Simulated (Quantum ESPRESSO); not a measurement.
**LuP under changes of volume**

One of the cells (21.067 Å³/atom); the others are scaled copies at fixed shape and fractional positions:

```
CELL_PARAMETERS angstrom
0.00000 2.76186 2.76186
2.76186 0.00000 2.76186
2.76186 2.76186 0.00000
ATOMIC_POSITIONS crystal
Lu 0.00000 0.00000 0.00000
P 0.50000 0.50000 0.50000
```

The cell comes from a database or a generator and needn't be the stable form of this composition.

```yaml
Program: Quantum ESPRESSO 7.5
Functional: PBE
Potentials_or_basis: SSSP 1.3 efficiency PBE
Cutoff: 748 eV
Density_cutoff: 5987 eV
k_mesh: 8 × 8 × 8
Occupations: fermi-dirac, width 0.05 eV
Spin: no spin polarisation
```

```tsv
volume (Å³/atom)	energy over the lowest point (meV/atom)	pressure (GPa)
19.803	25.09	6.4
20.224	11.15	4.1
20.646	?	?
21.067	0.00	0.1
21.488	1.81	-1.7
21.910	7.93	-3.1
22.331	17.95	-4.5
```

Task: What does the run at 20.646 Å³/atom give?

Result: Energy over the lowest point 2.96 meV/atom; pressure 2.0 GPa.

Worked out: A Birch-Murnaghan fit of order 3 (a polynomial in V^(-2/3)) to the other rows has its minimum at 21.11 Å³/atom with B0 = V·E''(V) = 90 GPa and B' = 3.9. It gives 2.95 meV/atom at 20.646 Å³/atom, against the run's 2.96, and -dE/dV = 2.1 GPa, against 2.0.

Energies are extrapolated to zero smearing.

Run times: 7 timed runs behind this (PBE single point; inputs of 2 atoms) took 38 to 44 s of wall time each (median 43 s), on one thread of Intel Xeon 6975P-C (Granite Rapids). Launch command: `OMP_NUM_THREADS=1 pw.x -in pw.in > pw.out`. The hosts were shared, so the times are rough.
